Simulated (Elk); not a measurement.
**Magneto-optics of TlCrTe₂ (P-3m1)**

```
Cr Tl Te
1.0
     4.10983    0.00000    0.00000
    -2.05492    3.55922    0.00000
     0.00000    0.00000    7.94888
Cr Tl Te
1 1 2
Direct
  0.00000 0.00000 0.50000
  0.00000 0.00000 0.00000
  0.66667 0.33333 0.68330
  0.33333 0.66667 0.31670
```

The geometry is a structure from the Materials Project, held fixed and not relaxed.

Settings: LDA, 7×7×3 k mesh, Fermi–Dirac smearing of 0.1 eV. Elk is version 11.2.3 with local patches, all-electron APW+lo. Site moments are integrated in spheres about the atoms. Seed fields start moments on Cr1↑.

Spin–orbit coupling is on, with moments along z. The ground state is converged again, to looser thresholds, on a 11×11×5 mesh, where the moments are read and the optical conductivity of independent particles is summed with a Lorentzian width of 0.2 eV and a Drude term of the same width. θ + iε = −σxy/(σxx √(1 + 4πiσxx/ω)) for light along z, polarised along x, and the spin magnetisation along +z, which has the majority spins' angular momentum along −z.

Site moments (μB): Cr1 3.03, Tl2 -0.01, Te3 -0.11, Te4 -0.11. Cell moment 3.07 μB. Orbital moments in the spheres (μB, signed like the spin moments): Cr1 +0.028, Tl2 -0.003, Te3 -0.008, Te4 -0.008.

Where is the Kerr rotation largest under 7 eV, and what does the spectrum look like?

+0.75° at 7.0 eV, at the edge of that range.
| ħω (eV) | rotation θ (°) | ellipticity ε (°) | Re σxx (10¹⁵ s⁻¹) | ω Im σxy (10³⁰ s⁻²) |
| --- | --- | --- | --- | --- |
| 0.40 | +0.021 | +0.234 | 1.69 | -0.008 |
| 0.60 | -0.367 | +0.232 | 1.52 | +0.007 |
| 0.80 | -0.401 | +0.091 | 1.66 | +0.004 |
| 1.00 | -0.492 | -0.200 | 1.92 | +0.055 |
| 1.20 | -0.192 | -0.352 | 2.32 | +0.128 |
| 1.40 | +0.017 | -0.214 | 2.66 | +0.095 |
| 1.60 | -0.062 | -0.037 | 2.79 | +0.024 |
| 1.80 | -0.034 | -0.030 | 3.11 | +0.022 |
| 2.00 | -0.221 | +0.060 | 3.36 | -0.007 |
| 2.20 | -0.260 | -0.199 | 3.60 | +0.220 |
| 2.39 | -0.065 | -0.255 | 3.96 | +0.266 |
| 2.59 | +0.075 | -0.088 | 4.45 | +0.058 |
| 2.79 | -0.087 | +0.007 | 4.67 | +0.056 |
| 2.99 | -0.044 | -0.069 | 4.64 | +0.107 |
| 3.19 | -0.065 | +0.039 | 4.58 | +0.029 |
| 3.39 | -0.144 | +0.095 | 4.39 | +0.073 |
| 3.59 | -0.334 | +0.060 | 4.26 | +0.309 |
| 3.79 | -0.392 | -0.213 | 4.10 | +0.560 |
| 3.99 | -0.186 | -0.279 | 3.98 | +0.376 |
| 4.19 | -0.127 | -0.223 | 3.89 | +0.276 |
| 4.39 | -0.120 | -0.210 | 3.95 | +0.275 |
| 4.59 | -0.097 | -0.225 | 4.03 | +0.272 |
| 4.79 | -0.145 | -0.148 | 4.11 | +0.285 |
| 4.99 | -0.166 | -0.286 | 4.05 | +0.389 |
| 5.19 | -0.020 | -0.257 | 3.86 | +0.152 |
| 5.39 | -0.098 | -0.128 | 3.71 | +0.184 |
| 5.59 | -0.309 | -0.215 | 3.62 | +0.485 |
| 5.79 | -0.225 | -0.522 | 3.52 | +0.514 |
| 5.99 | +0.032 | -0.551 | 3.61 | +0.254 |
| 6.19 | +0.054 | -0.391 | 3.70 | +0.151 |
| 6.39 | +0.031 | -0.535 | 3.82 | +0.276 |
| 6.59 | +0.215 | -0.586 | 3.92 | +0.014 |
| 6.78 | +0.379 | -0.623 | 3.98 | -0.303 |
| 6.98 | +0.752 | -0.447 | 3.98 | -1.112 |

Elk makes no search for lower states. An unnamed-code run of the same cell ends with similar spin moments, but no second code checked the orbital moments or the optical spectrum, which moves with the basis, the empty states and the mesh. Elk adds the coupling by second variation, which makes splittings of heavy p states low. These are results for the start and cell typed. The real compound can order otherwise, in a larger cell, or not at all, since semilocal functionals at zero temperature often overstate magnetism.

Timing: the Elk run behind this (4 atoms in its input) took 7 min (wall time) on 2 threads of Arm Neoverse V2. Command: `OMP_NUM_THREADS=2 elk`. The host was shared with other jobs, which can slow a run.
